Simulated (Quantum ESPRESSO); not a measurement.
AgPd under changes of volume

One of the cells (16.002 Å³/atom); the others are scaled copies at fixed shape and fractional positions:

```
Ag Pd
1.0
     1.41194    0.81519    4.63436
    -1.41194    0.81519    4.63436
     0.00000   -1.63037    4.63436
Ag Pd
1 1
Direct
  0.00000 0.00000 0.00000
  0.50000 0.50000 0.50000
```

The cell comes from a database or a generator and needn't be the stable form of this composition.

* Program: Quantum ESPRESSO 7.5
* Functional: PBEsol
* Potentials or basis: GBRV 1.5 PBEsol
* Cutoff: 762 eV
* Density cutoff: 6095 eV
* k mesh: 11 × 11 × 11
* Occupations: fermi-dirac, width 0.05 eV
* Spin: no spin polarisation

```csv
volume (Å³/atom),energy over the lowest point (meV/atom),pressure (GPa)
15.042,?,?
15.362,0.00,1.3
15.682,0.16,-2.0
16.002,6.50,-4.8
16.322,18.18,-7.3
16.642,34.56,-9.5
16.963,54.99,-11.4
```

**Question.** What does the run at 15.042 Å³/atom give?

**Answer.** Energy over the lowest point 6.87 meV/atom; pressure 5.1 GPa.

Worked out: A Birch-Murnaghan fit of order 3 (a polynomial in V^(-2/3)) to the other rows has its minimum at 15.51 Å³/atom with B0 = V·E''(V) = 161 GPa and B' = 5.8 at fixed shape and positions, which overstates the stiffness. It gives 6.95 meV/atom at 15.042 Å³/atom, against the run's 6.87, and -dE/dV = 5.4 GPa, against 5.1.

Energies are extrapolated to zero smearing.

Run times: 7 timed runs behind this (PBEsol single point; inputs of 2 atoms) took 65 to 69 s of wall time each (median 67 s), on 2 MPI ranks of Intel Xeon Platinum 8488C (Sapphire Rapids). Launch command: `OMP_NUM_THREADS=1 mpirun -n 2 pw.x -nk 2 -in pw.in > pw.out`. The hosts were shared with other jobs, which can slow a run.
